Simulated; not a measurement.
TaO2F (P4/mmm) from a database of computed structures at its r2SCAN geometry, run in a plane-wave code at 4 levels of theory. Spin-unpolarised throughout; all numbers are computed.

The r2SCAN input:
```yaml
crystal:
  lattice:
    - [3.8551898015, 0.0, 0.0]
    - [0.0, 3.8551898015, 0.0]
    - [0.0, 0.0, 4.0648741094]
  atoms:
    - { symbol: Ta, position: [0.0, 0.0, 0.0] }
    - { symbol: O, position: [0.0, 0.5, 0.0] }
    - { symbol: O, position: [0.5, 0.0, 0.0] }
    - { symbol: F, position: [0.0, 0.0, 0.5] }
kpoints:
  mp_grid: { grid: [6, 6, 6] }
  band_path:
    path:
      - [0.0, 0.0, 0.0]
      - [0.0, 0.5, 0.0]
      - [0.5, 0.5, 0.0]
      - [0.0, 0.0, 0.5]
      - [0.0, 0.5, 0.5]
      - [0.5, 0.5, 0.5]
    npoints: 1
hamiltonian:
  xc: r2scan
scf:
  occupations: { method: fixed }
  n_extra_bands: 5
output:
  forces: true
  stress: true
  eigenvalues: true
```

Main results, then, where recorded, the levels near the gap in eV from the Fermi energy (columns number the bands from 0), one row a point of the path (Γ, X, M, Z, R, A):
```
Crystal: 4 atoms, lattice volume = 60.414 Å³
Symmetry: 16 space group operations
Space group: P4/mmm (ITA 123)
```
```
Basis set: ecut = 500 eV, 1555 PW (Γ)
k-points: 40 of 216
SCF converged after 8 iterations
Free energy (F): -11895.628141 eV
Fermi energy:    5.125972 eV
--- Stress (GPa, compression-positive) ---
        0.013990       0.000000       0.000000
        0.000000       0.013990       0.000000
        0.000000       0.000000       0.012946
  P = ⅓ Tr σ = 0.0136 GPa (0.136 kbar)
```
```tsv
band_12	band_13	band_14	band_15	band_16	band_17	band_18
-2.123	-1.385	-0.989	-0.989	2.022	2.022	2.403
-3.089	-1.902	-1.800	-1.731	2.096	5.008	5.276
-5.094	-3.353	-3.353	-0.007	5.317	5.317	5.615
-2.377	-1.593	-0.979	-0.979	2.447	3.281	3.281
-2.359	-2.111	-1.876	-1.872	3.353	5.572	5.918
-5.019	-2.317	-2.317	0.000	5.960	5.960	7.171
```

With r2SCAN the valence top lies at A and the conduction bottom at Γ, 2.02 eV higher; the smallest vertical gap, at Γ, is 3.01 eV.

Question: In the first input these blocks are replaced (the band path and keys that only write files left aside):
```yaml
kpoints:
  mp_grid: { grid: [4, 4, 4] }
hamiltonian:
  xc: hse06
```
What comes out?

Answer:
```
Basis set: ecut = 420 eV, 1197 PW (Γ)
k-points: 18 of 64
Exchange kernel: α = 0.2500, screened, ω = 0.2079 Å⁻¹, Wigner–Seitz truncation, v(0) = 1032.7839 eV·Å³, q-mesh 4×4×4
hybrid outer 1: dexx = +1.537e-2 eV, tail = 3.53e-5 eV
hybrid outer 2: dexx = +7.692e-7 eV, tail = 2.10e-8 eV, Δε = 3.26e-3 eV
hybrid SCF converged: 2 outer / 10 inner (+4 warm-up)
Free energy (F): -11879.294470 eV
Fermi energy:    4.447618 eV
--- Stress (GPa, compression-positive) ---
       -1.313123       0.000000       0.000000
        0.000000      -1.313123       0.000000
        0.000000       0.000000       0.503726
  P = ⅓ Tr σ = -0.7075 GPa (-7.075 kbar)
```
```tsv
band_12	band_13	band_14	band_15	band_16	band_17	band_18
-2.110	-1.311	-1.014	-1.014	3.045	3.045	3.328
-3.261	-1.995	-1.897	-1.688	3.128	6.120	6.576
-5.403	-3.445	-3.445	-0.008	6.623	6.623	6.721
-2.518	-1.537	-1.005	-1.005	3.377	4.380	4.380
-2.456	-2.095	-1.972	-1.972	4.463	6.754	7.281
-5.330	-2.412	-2.412	0.000	7.332	7.332	8.527
```
HSE06 gives an indirect gap of 3.05 eV, from A to Γ; the least direct gap is 4.06 eV at Γ. The mean pressure at these positions is -0.7 GPa, compression counted positive. (The program warns that its thresholds are loose for a hybrid's stress.)

DDH-PBE0. Against the first input these blocks differ (the band path and keys that only write files left aside):
```yaml
crystal:
  host: atoms
kpoints:
  mp_grid: { grid: [4, 4, 4] }
hamiltonian:
  xc:
    exchange: pbe
    correlation: pbe
    exx: { coeff: inverse_dielectric }
```

```
ε∞ on k-mesh 4×4×4 of a primitive cell: xx 5.4106, yy 5.4106, zz 2.7951; 3/Tr ε∞, of that cell with its empty space = 0.22032412004749957
Basis set: ecut = 420 eV, 1197 PW (Γ)
k-points: 18 of 64
hybrid outer 1: dexx = +1.484e-2 eV, tail = 4.16e-5 eV
hybrid outer 2: dexx = +8.686e-7 eV, tail = 1.95e-8 eV, Δε = 3.89e-3 eV
hybrid SCF converged: 2 outer / 11 inner (+4 warm-up)
Free energy (F): -11877.425026 eV
Fermi energy:    4.232216 eV
--- Stress (GPa, compression-positive) ---
       -0.574983       0.000000       0.000000
        0.000000      -0.574983       0.000000
        0.000000       0.000000       0.891190
  P = ⅓ Tr σ = -0.0863 GPa (-0.863 kbar)
```
```tsv
band_12	band_13	band_14	band_15	band_16	band_17	band_18
-2.098	-1.301	-0.991	-0.991	3.534	3.534	3.822
-3.258	-1.987	-1.870	-1.678	3.618	6.606	7.068
-5.386	-3.454	-3.454	-0.008	7.114	7.114	7.201
-2.492	-1.533	-0.982	-0.982	3.871	4.879	4.879
-2.450	-2.094	-1.963	-1.947	4.962	7.260	7.769
-5.311	-2.405	-2.405	0.000	7.818	7.818	9.017
```

DDH-PBE0 gives an indirect gap of 3.53 eV, from A to Γ; the least direct gap is 4.53 eV at Γ. The mean stress is close to zero (-0.1 GPa). The stress of a hybrid is loosely converged here.

Question: Another run on the same cell gave
```
Basis set: ecut = 420 eV, 1197 PW (Γ)
k-points: 18 of 64
hybrid outer 1: dexx = +2.137e-2 eV, tail = 2.68e-5 eV
hybrid outer 2: dexx = +5.090e-7 eV, tail = 2.64e-8 eV, Δε = 2.39e-3 eV
hybrid SCF converged: 2 outer / 11 inner (+4 warm-up)
Free energy (F): -11877.194602 eV
Fermi energy:    4.051018 eV
--- Stress (GPa, compression-positive) ---
       -1.276218       0.000000       0.000000
        0.000000      -1.276218       0.000000
        0.000000       0.000000       0.485596
  P = ⅓ Tr σ = -0.6889 GPa (-6.889 kbar)
```
```tsv
band_12	band_13	band_14	band_15	band_16	band_17	band_18
-2.101	-1.293	-0.997	-0.997	3.805	3.805	4.083
-3.277	-2.003	-1.889	-1.675	3.890	6.897	7.375
-5.429	-3.465	-3.465	-0.008	7.422	7.422	7.501
-2.517	-1.528	-0.988	-0.988	4.133	5.156	5.156
-2.468	-2.095	-1.979	-1.965	5.240	7.551	8.083
-5.354	-2.423	-2.423	0.000	8.134	8.134	9.333
```
Which level of theory and mesh gave it?

Answer: It is PBE0, judged by the exchange loop and the size of the gap (a near hybrid could fit too), on 4×4×4; the blocks that differ from the first input, but for the band path:
```yaml
kpoints:
  mp_grid: { grid: [4, 4, 4] }
hamiltonian:
  xc: pbe0
```
PBE0 gives an indirect gap of 3.80 eV, from A to Γ; the least direct gap is 4.80 eV at Γ. With the atoms held, the mean pressure is -0.7 GPa (compression positive). The stress of a hybrid is loosely converged here.

Small level splittings and stresses of the hybrids carry the error of their coarser meshes.

Totals of different functionals can't be compared.

Spin-orbit coupling is left out, which matters wherever the heavy atoms make up the band edges.

The meshes of the hybrids are coarse, so their gaps aren't converged to the digits shown.

Timing: 8 timed runs behind this (inputs of 4 atoms) needed 1.5 to 31 s of wall time each (median 13 s), on 2 threads of Intel Xeon 6975P-C (Granite Rapids). For example: PBE band structure, 1.5 s; r2SCAN single point, 2.3 s; PBE relaxation, 2.9 s; r2SCAN relaxation, 8.6 s; HSE06 single point, 19 s; PBE0 single point, 20 s. Launch command: `dft run input.yaml --threads 2 --pin off --max-ram 2211MiB --backend cpu --events-out ev --progress --plain --runs-dir out`. The times give a sense of scale, and aren't a controlled comparison. The machines were shared, so the times are rough. The program was a development build.
